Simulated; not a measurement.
Input of a run:

The input input.yaml:

```yaml
crystal:
  lattice:
    - [1.7487, 1.0096124157, 6.827]
    - [-1.7487, 1.0096124157, 6.827]
    - [0.0, -2.0192248315, 6.827]
  atoms:
    - { symbol: Ag, position: [0.844, 0.844, 0.844] }
    - { symbol: Cr, position: [0.0, 0.0, 0.0], spin: 3.0 }
    - { symbol: S, position: [0.2659, 0.2659, 0.2659] }
    - { symbol: S, position: [0.7287, 0.7287, 0.7287] }
hamiltonian:
  xc: pbe
  pseudopotentials: { kind: paw }
  hubbard:
    sites:
      - { species: Ag, l: d, u_eff: 6.2 }
      - { species: Cr, l: d, u_eff: 6.2 }
magnetization:
  spin_polarized: true
kpoints:
  mp_grid: { grid: [9, 9, 9] }
  band_path:
    path:
      - [[0.0, 0.0, 0.0], [0.5, 0.0, 0.0], [0.5, 0.1812466927, -0.1812466927]]
      - [[0.8187533073, 0.5, 0.1812466927], [0.5, 0.5, 0.5], [0.0, 0.0, 0.0], [0.3406233464, 0.0, -0.3406233464]]
      - [[0.6593766536, 0.3406233464, 0.0], [0.5, 0.5, 0.0], [0.6593766536, 0.6593766536, 0.1812466927], [0.5, 0.5, 0.5]]
      - [[0.5, 0.0, 0.0], [0.8187533073, 0.3406233464, 0.3406233464]]
    npoints: 14
scf:
  occupations: { method: fermi_dirac, width: 0.05 }
  n_extra_bands: 10
output:
  forces: true
  stress: true
  eigenvalues: true
  fatbands: false
```

Potentials or basis: built-in PAW.

The run is started by

```sh
$ dft run input.yaml --threads 2 --pin off --max-ram 5120MiB --backend cpu --events-out ev --progress --plain --runs-dir out
```

Q: What does it give for the largest force?

A: 0.520 eV/Å.

Q: Estimate the net moment.

A: 3.00 μB per cell.

Levels at the corners of the path, in eV from the valence-band top:
Spin up:
| point | band 21 | band 22 | band 23 | band 24 | band 25 | band 26 | band 27 | band 28 |
| --- | --- | --- | --- | --- | --- | --- | --- | --- |
| Γ | -3.22 | -1.20 | 0.00 | 0.00 | 2.06 | 2.06 | 2.23 | 5.77 |
| L | -3.02 | -2.52 | -2.23 | -1.54 | 1.15 | 1.67 | 4.30 | 5.41 |
| B1 | -2.98 | -2.78 | -2.01 | -1.92 | 0.95 | 1.42 | 4.26 | 4.81 |
| B | -2.98 | -2.78 | -2.01 | -1.92 | 0.95 | 1.42 | 4.26 | 4.81 |
| Z | -3.12 | -2.09 | -0.27 | -0.27 | 2.25 | 2.25 | 4.04 | 5.23 |
| Γ | -3.22 | -1.20 | 0.00 | 0.00 | 2.06 | 2.06 | 2.23 | 5.77 |
| X | -2.91 | -2.82 | -2.01 | -1.93 | 0.92 | 1.42 | 4.25 | 5.21 |
| Q | -2.91 | -2.82 | -2.01 | -1.93 | 0.92 | 1.42 | 4.25 | 5.21 |
| F | -3.07 | -2.30 | -1.96 | -1.91 | 1.78 | 2.13 | 2.94 | 3.70 |
| P1 | -3.08 | -2.37 | -1.91 | -1.85 | 1.49 | 2.02 | 3.16 | 4.17 |
| Z | -3.12 | -2.09 | -0.27 | -0.27 | 2.25 | 2.25 | 4.04 | 5.23 |
| L | -3.02 | -2.52 | -2.23 | -1.54 | 1.15 | 1.67 | 4.30 | 5.41 |
| P | -3.08 | -2.37 | -1.91 | -1.85 | 1.49 | 2.02 | 3.16 | 4.17 |
Spin down:
```csv
point,band 18,band 19,band 20,band 21,band 22,band 23,band 24,band 25
Γ,-1.99,-1.43,-0.26,-0.26,2.03,4.02,4.02,4.46
L,-2.62,-2.28,-2.05,-1.64,3.41,4.15,4.34,4.35
B1,-3.37,-2.92,-2.00,-1.74,3.47,3.94,4.37,4.64
B,-3.37,-2.92,-2.00,-1.74,3.47,3.94,4.37,4.64
Z,-1.80,-1.80,-0.53,-0.53,3.65,4.01,4.01,4.95
Γ,-1.99,-1.43,-0.26,-0.26,2.03,4.02,4.02,4.46
X,-3.33,-2.96,-2.00,-1.77,3.46,3.96,4.36,4.86
Q,-3.33,-2.96,-2.00,-1.77,3.46,3.96,4.36,4.86
F,-2.30,-2.10,-1.79,-1.61,2.41,3.67,4.28,4.61
P1,-2.30,-2.06,-1.95,-1.64,2.59,3.81,4.25,4.55
Z,-1.80,-1.80,-0.53,-0.53,3.65,4.01,4.01,4.95
L,-2.62,-2.28,-2.05,-1.64,3.41,4.15,4.34,4.35
P,-2.30,-2.06,-1.95,-1.64,2.59,3.81,4.25,4.55
```

Caveat: the magnetic or orbital state may not be the lowest; a cell with one magnetic atom can't hold antiferromagnetic order, which such compounds often take. The state reached can hang on the start; a lower one may exist.

Timing: the PBE+U band structure behind this (4 atoms in its input) took 60 s (wall time) on 2 threads of Arm Neoverse V2, with a peak memory of 0.68 GiB. The host was shared, and the program was a development build.
